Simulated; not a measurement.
An input and the part of its output that reports the observables at the nuclei.

The start is a measured structure from the Crystallography Open Database (COD).

```yaml
crystal:
  lattice:
    - [5.125, 0.0, 0.0]
    - [0.0, 5.125, 0.0]
    - [0.0, 0.0, 6.283]
  atoms:
    - { symbol: Rb, position: [0.0, 0.5, 0.5] }
    - { symbol: Rb, position: [0.5, 0.0, 0.5] }
    - { symbol: Al, position: [0.0, 0.0, 0.0] }
    - { symbol: Al, position: [0.5, 0.5, 0.0] }
    - { symbol: F, position: [0.237, 0.737, 0.0] }
    - { symbol: F, position: [0.263, 0.237, 0.0] }
    - { symbol: F, position: [0.763, 0.263, 0.0] }
    - { symbol: F, position: [0.737, 0.763, 0.0] }
    - { symbol: F, position: [0.0, 0.0, 0.273] }
    - { symbol: F, position: [0.5, 0.5, 0.727] }
    - { symbol: F, position: [0.0, 0.0, 0.727] }
    - { symbol: F, position: [0.5, 0.5, 0.273] }
kpoints:
  mp_grid: { grid: [5, 5, 5] }
scf:
  occupations: { method: fermi_dirac, width: 0.01 }
hamiltonian:
  xc: pbe
  pseudopotentials: { kind: paw }
output:
  forces: true
  stress: true
  populations: true
  efg:
    quadrupole_moments_barn: { Rb: 0.1335, Al: 0.1466 }
    contact_densities: true
relax:
  f_tol: 0.02
  max_steps: 60
```

```sh
dft run input.yaml --threads 1 --pin off --max-ram 3072MiB --backend cpu --events-out ev --progress --plain --runs-dir out
```

The run relaxes the ions first, and the block belongs to the relaxed positions.

Of the output, the block on the nuclei alone is shown; the set-up, the SCF iterations, energies, forces and stress are cut. One atom of each set with nearly equal values is shown.

```
--- PAW observables at the nuclei: V_zz in 10²¹ V/m², potentials from the cell's mean, atoms counted from 1 ---
  atom   1  Rb V_zz =    +0.367056   η = 0.5501   by run symmetry: allowed   C_q = +1.1849 MHz
            electrostatic potential = -5305.697404 V   contact ρ = 361968.617753 e/Å³
  atom   3  Al V_zz =    -2.657746   η = 0.0000   by run symmetry: allowed   C_q = -9.4211 MHz
            electrostatic potential = -1225.977181 V   contact ρ = 10077.002111 e/Å³
  atom   5  F  V_zz =   +11.514010   η = 0.0934   by run symmetry: allowed
            electrostatic potential = -736.486980 V   contact ρ = 3125.501198 e/Å³
  atom   9  F  V_zz =    +6.181977   η = 0.0000   by run symmetry: allowed
            electrostatic potential = -737.402898 V   contact ρ = 3126.354548 e/Å³
```

The relaxation (7 steps) took 1.7 min of wall time (1.7 min of CPU time) and 0.48 GiB at its peak, on 1 thread of Arm Neoverse N1 (aarch64; 36 cores open to the job, memory cap 3.0 GiB, no GPU), a shared host with a load of 0.9 a core.

Without spin–orbit coupling (the program notes it for Rb) the gradients can shift by some per cent, and by up to a factor of two, as the program warns.
